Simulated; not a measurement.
The cell is Al2Si2O9H4 (Cm) from a database of computed structures; cell and atoms were relaxed with r2SCAN+rVV10. The symmetry is Cm (No. 8, monoclinic); a = 5.115 Å, b = 8.888 Å, c = 7.118 Å, β = 91.8° in the conventional setting, 9.51 Å³ an atom. Al has 6 O at 1.87–1.99 Å; Si has 4 O at 1.61–1.62 Å; H has 1 O at 0.96 Å; O has 2 Si at 1.62 Å; O has 2 Si at 1.61 Å; O has 1 Si at 1.61 Å and 2 Al at 1.94–1.99 Å (further sites aren't listed).

```
Al Si H O
1.0
     2.55730   -4.44411    0.00053
     2.55730    4.44411    0.00053
    -0.21905    0.00000    7.11463
Al Si H O
2 2 4 9
Direct
  0.00452 0.33270 0.48178
  0.33270 0.00452 0.48178
  0.66155 0.32035 0.86561
  0.32035 0.66155 0.86561
  0.86208 0.86208 0.64038
  0.47682 0.47682 0.31377
  0.02441 0.65008 0.21626
  0.65008 0.02441 0.21626
  0.99642 0.45780 0.96070
  0.45780 0.99642 0.96070
  0.54594 0.54594 0.93148
  0.28854 0.67006 0.64077
  0.67006 0.28854 0.64077
  0.04974 0.04974 0.63103
  0.03505 0.66150 0.35167
  0.66150 0.03505 0.35167
  0.29574 0.29574 0.34734
```

The questions ask for values computed with an electronic-structure code on this geometry. No spin polarisation and no zero-point or thermal motion.

Given (6×6×4 mesh): With r2SCAN the valence top lies at L₂ and the conduction bottom at Γ, 6.00 eV higher; the smallest vertical gap, at Γ, is 6.11 eV.

**Question.** Estimate the gap with PBE on 6×6×4.

**Answer.** With PBE the valence top lies at L₂ and the conduction bottom at Γ, 5.31 eV higher; the smallest vertical gap, at Γ, is 5.43 eV. The gap differs by -0.69 eV from r2SCAN's.

**Question.** How does the gap change from r2SCAN to HSE06 (4×4×2)?

**Answer.** With HSE06 the valence top lies at L₂ and the conduction bottom at Γ, 7.19 eV higher; the smallest vertical gap, at Γ, is 7.29 eV. The gap differs by +1.19 eV from r2SCAN's.

**Question.** How does the gap change from r2SCAN to PBE0 (4×4×2)?

**Answer.** The PBE0 gap is indirect, 7.95 eV (L₂ to Γ), below the direct gap of 8.05 eV at Γ. The gap differs by +1.95 eV from r2SCAN's.

The meshes of the hybrids are coarse, so their gaps aren't converged to the digits shown.

Run times: 6 timed runs behind this (inputs of 17 atoms) took 3.8 to 62 s of wall time each (median 26 s), on one NVIDIA H100 GPU, with 2 threads of AMD EPYC 7R13 (Zen 3). Among them: PBE band structure, 3.8 s; r2SCAN single point, 4.4 s; HSE06 single point, 30 s; PBE0 single point, 34 s; r2SCAN+rVV10 relaxation, 62 s. This isn't a like-for-like benchmark. The hosts were shared, and the program was a development build.
